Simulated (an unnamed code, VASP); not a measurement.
Given: the input of a run of VASP 6.6.1 on TiO.

File run.py:

```python
from ase import Atoms
from ase.calculators.vasp import Vasp
from ase.dft.bandgap import bandgap

atoms = Atoms(
    ['Ti', 'Ti', 'Ti', 'O', 'O', 'O'],
    cell=[[4.989087772, 0.0, 0.0], [-2.494543886, 4.3206767523, 0.0], [0.0, 0.0, 2.87331344]],
    scaled_positions=[[0.0, 0.0, 0.0], [0.3333333333, 0.6666666667, 0.5], [0.6666666667, 0.3333333333, 0.5], [0.0, 0.39444076, 0.0], [0.39444076, 0.0, 0.0], [0.60555924, 0.60555924, 0.0]],
    pbc=True,
)
calc = Vasp(
    directory='calc',
    xc='rpbe',
    pp='PBE',
    setups='recommended',
    pp_version='54',
    prec='Accurate',
    encut=520,
    ediff=1e-06,
    ismear=0,
    sigma=0.05,
    lreal=False,
    lasph=True,
    nelm=60,
    algo='Normal',
    isif=2,
    lwave=False,
    lcharg=False,
    kpts=[6, 6, 9],
    gamma=True,
)
atoms.calc = calc

print('energy (eV):', atoms.get_potential_energy())
print('free energy (eV):', atoms.get_potential_energy(force_consistent=True))
print('forces (eV/A):')
print(atoms.get_forces())
print('stress (eV/A^3, Voigt):', atoms.get_stress())
print('Fermi level (eV):', calc.get_fermi_level())
gap, top, bottom = bandgap(calc)
print('band gap (eV):', gap, 'from (spin, k, band)', top, 'to', bottom)
```

Potentials or basis: VASP PAW PBE potentials, release 54 (Ti_sv, O).

Command:

```sh
$ python run.py
```

Q: Set up the same calculation for the unnamed code. Potentials there: unnamed-code PAW.

A: As run (the cutoff follows the program's own potentials):

input.yaml

```yaml
crystal:
  lattice:
    - [4.989087772, 0.0, 0.0]
    - [-2.494543886, 4.3206767523, 0.0]
    - [0.0, 0.0, 2.87331344]
  atoms:
    - { symbol: Ti, position: [0.0, 0.0, 0.0] }
    - { symbol: Ti, position: [0.3333333333, 0.6666666667, 0.5] }
    - { symbol: Ti, position: [0.6666666667, 0.3333333333, 0.5] }
    - { symbol: O, position: [0.0, 0.39444076, 0.0] }
    - { symbol: O, position: [0.39444076, 0.0, 0.0] }
    - { symbol: O, position: [0.60555924, 0.60555924, 0.0] }
hamiltonian:
  xc: rpbe
  pseudopotentials: { kind: paw }
kpoints:
  mp_grid: { grid: [6, 6, 9] }
scf:
  occupations: { method: gaussian, width: 0.05 }
output:
  forces: true
  stress: true
  eigenvalues: true
```

Potentials or basis: unnamed-code PAW.

Command:

```bash
$ dft run input.yaml --threads 2 --pin off --max-ram 5632MiB --backend cpu --events-out ev --progress --plain --runs-dir out
```

Both were run:

|  | VASP | unnamed code | unnamed code less VASP |
| --- | --- | --- | --- |
| gap on the k mesh at the Fermi level (eV) | none | none | - |
| pressure (GPa) | 8.4 | 7.7 | -0.69 |
| largest component of the traceless stress (GPa) | 0.50 | 0.48 | -0.020 |
| rms of the force components (eV/Å) | 0.006 | 0.002 | -0.0043 |

Atom by atom the forces differ by 0.004 eV/Å (rms over components). A gap of «none» marks a metal or a gap that the smearing closes.

Caveats: semilocal functionals often make such compounds metallic where correlation or magnetic order opens a gap, which also shifts bond lengths; the PAW data sets were made with another functional, which shifts forces and pressure a little (VASP); the pressure holds a Pulay correction of +0.5 GPa for the finite cutoff (unnamed code); the PAW data sets come from PBE, with cores solved anew for the run's functional, which leaves a small shift of forces and pressure (unnamed code).

Cost of the runs:

|  | VASP | unnamed code |
| --- | --- | --- |
| wall time | not given | 2.5 s |
| run on | 1 core | 2 threads |
| processor | Intel Xeon Platinum 8175M (Skylake/Cascade Lake) | Arm Neoverse V2 |
| launch command | `python run.py` | `dft run input.yaml --threads 2 --pin off --max-ram 5632MiB --backend cpu --events-out ev --progress --plain --runs-dir out` |

Each run was timed once on a shared host, so it is rough. A run may also have computed things that aren't shown. The unnamed code was a development build.
